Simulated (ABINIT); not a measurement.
The system is MnPt.

```
CELL_PARAMETERS angstrom
2.83000 0.00000 0.00000
0.00000 2.83000 0.00000
0.00000 0.00000 3.66000
ATOMIC_POSITIONS crystal
Pt 0.50000 0.50000 0.50000
Mn 0.00000 0.00000 0.00000
```

Base run:

```yaml
Program: ABINIT 10.8.3 (patched build)
Functional: PBE
Potentials_or_basis: JTH PAW PBE v2.0
Cutoff: 707 eV
k_mesh: 7 × 7 × 6
Occupations: fermi-dirac, width 0.05 eV
Spin: collinear spin, ferromagnetic start
Starting_moments: "[0.0, 4.0] μB"
```

Its results: band gap on the k mesh none (metal or under the smearing width); pressure 5.7 GPa; net moment 4.25 μB per cell; site moments Pt +0.38; Mn +3.67 μB.

Q: The run is repeated on the same cell with these changes: functional from PBE to PBEsol. What comes out?

A: Band gap on the k mesh none (metal or under the smearing width); pressure -2.5 GPa; net moment 4.23 μB per cell; site moments Pt +0.37; Mn +3.65 μB.

PBEsol binds more tightly than PBE, so the same cell stands under less pressure.

Caveats: the PAW data sets were made with another functional, which shifts forces and pressure a little (some runs).

Wall-clock times with 2 atoms in the input: PBE single point, 1.9 min; PBEsol single point, 2.3 min. They ran on one thread of Arm Neoverse V1. Launch command: `abinit run.abi > log 2>&1`. The times give a sense of scale, and aren't a controlled comparison. The hosts were shared, so the times are rough.
